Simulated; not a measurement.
## Relaxed lattice of Al2O3 against the functional

Method: plane-wave DFT with PAW (420 eV, 500 eV for r²SCAN). Each run relaxes cell and atoms to zero pressure from this start:

```
CELL_PARAMETERS angstrom
2.39880 1.38495 4.46271
-2.39880 1.38495 4.46271
0.00000 -2.76990 4.46271
ATOMIC_POSITIONS crystal
Al 0.00000 0.00000 0.00000
Al 0.50000 0.50000 0.50000
Al 0.69320 0.69320 0.69320
Al 0.30680 0.30680 0.30680
O 0.39604 0.10797 0.72036
O 0.89203 0.27964 0.60396
O 0.27964 0.60396 0.89203
O 0.72036 0.39604 0.10797
O 0.10797 0.72036 0.39604
O 0.60396 0.89203 0.27964
```

| Property | Result |
| --- | --- |
| Γ-centred k-mesh | 6×6×6 |
| occupation rule | Gaussian smearing, 0.02 eV |
| spin treatment | unpolarised |

Lengths are those of the conventional cell, space group R-3.

```csv
functional,a (Å),c (Å),volume (Å³/atom),gap on mesh (eV)
LDA,4.771,13.292,8.74,6.18
PBEsol,4.814,13.446,9.00,5.82
PBE,4.849,13.570,9.21,5.66
r2SCAN,4.802,13.405,8.92,6.90
```

This form isn't the usual stable structure of the compound.

Cost: 4 runs of about 5.4 core-minutes in all, on Intel Xeon Processor @ 2.70GHz (shared hosts).